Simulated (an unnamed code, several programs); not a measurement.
BAsO4 (started from an entry of an open crystallographic database), relaxed with r2SCAN in the unnamed code (plane waves, PAW): it is tetragonal, I-4 (No. 82); conventional cell a = 4.485 Å, c = 6.813 Å, 11.42 Å³ an atom. B is surrounded by 4 O at 1.47 Å; As is surrounded by 4 O at 1.69 Å; O is surrounded by 1 B at 1.47 Å and 1 As at 1.69 Å. The cell was then scaled with its shape and fractional coordinates held, which makes it stiffer than a relaxed compression. Calculated for a static, non-magnetic cell.

```csv
V (Å³/atom),E (meV/atom)
10.736,27.12
11.079,6.41
11.422,0.00
12.107,21.81
```

**Question.** Pass a cubic E = c₀ + c₁u + c₂u² + c₃u³, with u = V − 11.336 Å³, through these points.

**Answer.** c₀ = 0.38, c₁ = -8.978, c₂ = 54.238, c₃ = -8.4776 (meV and Å³).

**Question.** Where is the minimum, and what bulk modulus follows?

**Answer.** dE/du = 0 at u = +0.084, so V₀ = 11.42 Å³. B = V₀ d²E/dV² = 11.42 × (2c₂ + 6c₃u) = 11.42 × 104.181 = 1190 meV/Å³, and 1 meV/Å³ is 0.16022 GPa: 191 GPa. A third-order Birch-Murnaghan fit to all five points gives 11.42 Å³ and 189 GPa.

**Question.** Predict the energy and the pressure at the withheld volume, 11.764 Å³.

**Answer.** With u = +0.428: E ≈ 5.81 meV and P = −dE/dV ≈ -5.25 GPa. The run gives 5.74 meV and, from its stress, -5.23 GPa.

Timing: 5 of the runs behind this (r2SCAN single point; inputs of 6 atoms) needed 6.4 to 6.6 s of wall time each (median 6.5 s), on 2 threads of Arm Neoverse V2. Launch command: `dft run input.yaml --threads 2 --pin off --max-ram 3686MiB --backend cpu --events-out ev --progress --plain --runs-dir out`. The hosts were shared, and the unnamed code was a development build.
